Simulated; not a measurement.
# Co3W: convergence and cost

An exercise on one series of results from a longer session: the logs are not shown, and one member is left open.

Computed with an electronic-structure code (DFT PBE, scalar-relativistic, plane waves, PAW, unless a step's input says otherwise).

4 further runs of the same task are left out: 3 that didn't finish, 1 set aside as unsound or not needed. Runs told in other sessions of the task aren't counted.

## The system as given

Symmetry: P6_3/mmc, No. 194, hexagonal system. Conventional cell: a = 5.120 Å, b = 5.120 Å, c = 4.120 Å, α = 90.00°, β = 90.00°, γ = 120.00°. Around Co (site symmetry mm2) lie 4 W at 2.53 to 2.56 Å and 8 Co at 2.54 to 2.57 Å. W (site symmetry -6m2) has 12 Co at 2.53 to 2.56 Å in its first shell of neighbours.

As a file:

```
CELL_PARAMETERS angstrom
5.12000 0.00000 0.00000
-2.56000 4.43405 0.00000
0.00000 0.00000 4.12000
ATOMIC_POSITIONS crystal
Co 0.83300 0.66600 0.25000
Co 0.16700 0.83300 0.75000
Co 0.33400 0.16700 0.25000
Co 0.16700 0.33400 0.75000
Co 0.83300 0.16700 0.25000
Co 0.66600 0.83300 0.75000
W 0.33333 0.66667 0.25000
W 0.66667 0.33333 0.75000
```

The structure comes from the Crystallography Open Database; it is used as listed.

## The base run, which the others are set against

Contents of input.yaml:

```yaml
crystal:
  lattice:
    - [5.1199999708, 0.0, 0.0]
    - [-2.5599999854, 4.4340500421, 0.0]
    - [0.0, 0.0, 4.12]
  atoms:
    - { symbol: Co, position: [0.833, 0.666, 0.25], spin: 0.44 }
    - { symbol: Co, position: [0.167, 0.833, 0.75], spin: 0.44 }
    - { symbol: Co, position: [0.334, 0.167, 0.25], spin: 0.44 }
    - { symbol: Co, position: [0.167, 0.334, 0.75], spin: 0.44 }
    - { symbol: Co, position: [0.833, 0.167, 0.25], spin: 0.44 }
    - { symbol: Co, position: [0.666, 0.833, 0.75], spin: 0.44 }
    - { symbol: W, position: [0.3333333333, 0.6666666667, 0.25], spin: -0.15 }
    - { symbol: W, position: [0.6666666667, 0.3333333333, 0.75], spin: -0.15 }
basis:
  ecutwfc: 420
kpoints:
  mp_grid: { grid: [12, 12, 10] }
hamiltonian:
  xc: pbe
scf:
  occupations: { method: gaussian, width: 0.1 }
output:
  forces: true
  stress: true
  eigenvalues: true
  populations: true
magnetization:
  spin_polarized: true
```

Its results, from an earlier run: -6440.8974 eV/atom at zero smearing, pressure -1.74 GPa, largest force 0.767 eV/Å, no gap on the mesh, site moments Co +0.40 (×6), W -0.14 (×2) μB, in 13 SCF cycles and 4.1 min.

The first run:

Contents of input.yaml:

```yaml
crystal:
  lattice:
    - [5.1199999708, 0.0, 0.0]
    - [-2.5599999854, 4.4340500421, 0.0]
    - [0.0, 0.0, 4.12]
  atoms:
    - { symbol: Co, position: [0.833, 0.666, 0.25], spin: 0.44 }
    - { symbol: Co, position: [0.167, 0.833, 0.75], spin: 0.44 }
    - { symbol: Co, position: [0.334, 0.167, 0.25], spin: 0.44 }
    - { symbol: Co, position: [0.167, 0.334, 0.75], spin: 0.44 }
    - { symbol: Co, position: [0.833, 0.167, 0.25], spin: 0.44 }
    - { symbol: Co, position: [0.666, 0.833, 0.75], spin: 0.44 }
    - { symbol: W, position: [0.3333333333, 0.6666666667, 0.25], spin: -0.15 }
    - { symbol: W, position: [0.6666666667, 0.3333333333, 0.75], spin: -0.15 }
basis:
  ecutwfc: 420
kpoints:
  mp_grid: { grid: [1, 1, 1] }
hamiltonian:
  xc: pbe
scf:
  occupations: { method: gaussian, width: 0.1 }
output:
  forces: true
  stress: true
  eigenvalues: true
  populations: true
magnetization:
  spin_polarized: true
```

Started as:

```console
$ dft run input.yaml --threads 2 --pin off --max-ram 5120MiB --backend cpu --events-out ev --progress --plain --runs-dir out
```

Among the steps run: K-point mesh: 1×1×1; K-point mesh: 3×3×2; K-point mesh: 3×3×4; K-point mesh set to 6×6×4; K-point mesh: 6×6×6; K-point mesh set to 6×6×8; K-point mesh: 12×12×8.

One table of the session follows, with a row left open; its other results are not shown here.

It belongs to the step «What the k-point mesh changes». 

| mesh | ΔE (meV/atom) | pressure (GPa) | largest change of a force component (eV/Å) | cell moment (μB) |
| --- | --- | --- | --- | --- |
| 1×1×1 | 150 | -3.67 | 1.045 | 0.82 |
| 3×3×2 | -16.2 | -2.38 | 0.005 | 1.69 |
| 3×3×4 | -3.36 | -2.23 | 0.015 | 1.22 |
| 6×6×4 | 0.09 | -1.78 | 0.021 | 1.86 |
| 6×6×6 | 0.04 | -1.72 | 0.005 | 1.94 |
| 6×6×8 | ? | ? | ? | ? |
| 12×12×8 | 0.23 | -1.72 | 0.007 | 1.90 |
| 12×12×10 | 0.00 | -1.74 | 0.000 | 1.89 |

**Question.** Estimate the row for 6×6×8.

**Answer.** ΔE (meV/atom): 0.60; pressure (GPa): -1.75; largest change of a force component (eV/Å): 0.001; cell moment (μB): 1.90. In the column «ΔE (meV/atom)» it lies between 12×12×8 (0.23) and 1×1×1 (150).

Caveats from the session: The error changes sign along the series, since a k mesh isn't variational, and a metal needs dense meshes to resolve its Fermi surface. The listed cell is far from this method's equilibrium (-1.7 GPa, forces up to 0.77 eV/Å), so its values are not those of the relaxed crystal. Warnings in the runs' records: stability check not made.

Time and hardware: 8 of the runs behind this (PBE single point; inputs of 8 atoms) took 5.5 s to 4.2 min of wall time each (median 56 s), on 2 threads of AMD EPYC (Zen 3) or Intel Xeon at 2.5 GHz (Skylake/Cascade Lake). The hosts were shared with other jobs. The program was a development build.
